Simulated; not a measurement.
Space group P4/nmm:1 (No. 129). a = 3.889 Å, b = 3.889 Å, c = 5.915 Å, α = 90.00°, β = 90.00°, γ = 90.00°
```json
{"atom": "Mn", "site": "2a", "symmetry": "-4m2", "x": "0.0000", "y": "0.0000", "z": "0.0000"}
{"atom": "Al", "site": "2c", "symmetry": "4mm", "x": "0.5000", "y": "0.0000", "z": "0.7058"}
{"atom": "Ge", "site": "2c", "symmetry": "4mm", "x": "0.5000", "y": "0.0000", "z": "0.2779"}
```

Equation of state of this MnAlGe structure (not necessarily the ground state), with shape and atoms relaxed at each volume where symmetry leaves them free. It has no gap at any of these volumes. The calculation used DFT PBE, scalar-relativistic, plane waves, PAW.

Plane waves to 420 eV, a k mesh through Γ of 10×10×6 on the computed 6-atom cell and Gaussian smearing (0.10 eV); collinear spin.

```csv
V (Å³/atom),E − E(largest V) (meV/atom),P (GPa)
13.119,59.18,20.81
13.566,10.53,14.22
14.013,-21.13,8.64
14.460,-38.49,3.95
14.907,-43.96,0.03
15.355,-39.47,-3.18
15.802,-26.86,-5.78
16.398,0.00,-8.48
```

Q: Fit a third-order Birch–Murnaghan equation to E(V).

A: V0 = 14.92 Å³/atom, B0 = 117 GPa, B0' = 5.2.

Only parallel moments were tried here.

Wall time of the runs with 6 atoms in the input, where recorded: PBE fixed-volume relaxation (7 runs), 45 to 94 s each on one thread (processor not recorded); PBE cell relaxation, 6.4 min on one thread of Intel Xeon at 2.5 GHz (Skylake/Cascade Lake). Each time covers all that its run computed. Some hosts were shared, so the times are rough. The program was a development build.
